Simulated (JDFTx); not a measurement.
**Ag2S under changes of volume**

One of the cells (20.325 Å³/atom); the others are scaled copies at fixed shape and fractional positions:

```
Ag S
1.0
     0.00000    3.12399    3.12399
     3.12399    0.00000    3.12399
     3.12399    3.12399    0.00000
Ag S
2 1
Direct
  0.25000 0.25000 0.25000
  0.75000 0.75000 0.75000
  0.00000 0.00000 0.00000
```

The cell is a database's computed one.

| Item | Value |
| --- | --- |
| Program | JDFTx 1.7.0 (patched build) |
| Functional | PBEsol |
| Potentials or basis | PseudoDojo-SR-PBEsol-0.4.1-standard with smoothed tails |
| Cutoff | 1116 eV |
| Density cutoff | 8925 eV |
| k mesh | 7 × 7 × 7 |
| Occupations | fermi-dirac, width 0.05 eV |
| Spin | no spin polarisation |

```csv
volume (Å³/atom),energy over the lowest point (meV/atom),pressure (GPa)
19.106,0.00,-1.2
19.512,?,?
19.919,13.14,-4.1
20.325,24.63,-5.2
20.732,38.90,-6.2
21.138,55.55,-7.1
21.545,74.27,-7.9
```

Question: What does the run at 19.512 Å³/atom give?

Answer: Energy over the lowest point 4.77 meV/atom; pressure -2.7 GPa.

Worked out: A Birch-Murnaghan fit of order 3 (a polynomial in V^(-2/3)) to the other rows has its minimum at 18.84 Å³/atom, just outside them, with B0 = V·E''(V) = 82 GPa and B' = 5.3. It gives 4.76 meV/atom at 19.512 Å³/atom, against the run's 4.77, and -dE/dV = -2.6 GPa, against -2.7.

Energies are extrapolated to zero smearing.

Cost: 7 timed runs behind this (PBEsol equation of state; inputs of 3 atoms) took 47 to 70 s of wall time each (median 65 s), on one thread of AMD EPYC 9R45 (Zen 5). Launch command: `jdftx -c 1 -i Ag2S.in -o Ag2S.out`. The hosts were shared, so the times are rough.
